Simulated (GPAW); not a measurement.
Runs of GPAW 26.7.0 on CrN. The structure is cubic, space group F-43m (No. 216). Conventional cell: a = 4.400 Å, b = 4.400 Å, c = 4.400 Å, α = 90.00°, β = 90.00°, γ = 90.00°. Cr (site symmetry -43m) is surrounded by 4 N at 1.91 Å. N (site symmetry -43m) is surrounded by 4 Cr at 1.91 Å. The cell comes from a database or a generator and needn't be the stable form of this composition.

```csv
level,gap on the mesh (eV),pressure (GPa),moment (μB),relaxed volume (Å³/atom)
PBEsol,none,0.0,(b),10.38
PBEsol+D3(BJ)+ATM,none,-0.1,1.77,10.24
PBEsol+D3,none,-0.1,1.77,10.24
PBEsol+D4,none,-0.2,1.74,10.18
PBEsol+D3(BJ),none,-0.1,1.75,(a)
```

Alike in all rows: task relaxation of cell and atoms; potentials or basis PAW data sets generated in the run's folder for this functional, pw; spin collinear, ferromagnetic start; cell relaxed; k mesh 10 × 10 × 10; cutoff (eV) 800; smearing fermi-dirac 0.05 eV.

Q: Estimate the missing entries.

A: (a) 10.21; (b) 1.82.

Caveats: each step starts from the last one's moments, so a moment once lost doesn't come back; the real-space grid changes only in steps as the cell moves; a cell with one magnetic atom can't hold antiferromagnetic order, which such compounds often take; pairwise dispersion overbinds metals, which lowers pressure and volume (some runs).

A gap of «none» marks a metal or a gap under the smearing width.

Runs at the PBE level aren't shown here.

Cost: 5 timed runs behind this (inputs of 2 atoms) took 1.7 to 3.4 min of wall time each (median 1.8 min), on one thread of Arm Neoverse V2. For example: PBEsol cell relaxation, 1.7 min; PBEsol+D3(BJ) cell relaxation, 1.8 min; PBEsol+D3 cell relaxation, 1.8 min; PBEsol+D4 cell relaxation, 3.4 min. The times give a sense of scale, and aren't a controlled comparison. The hosts were shared with other jobs, which can slow a run.
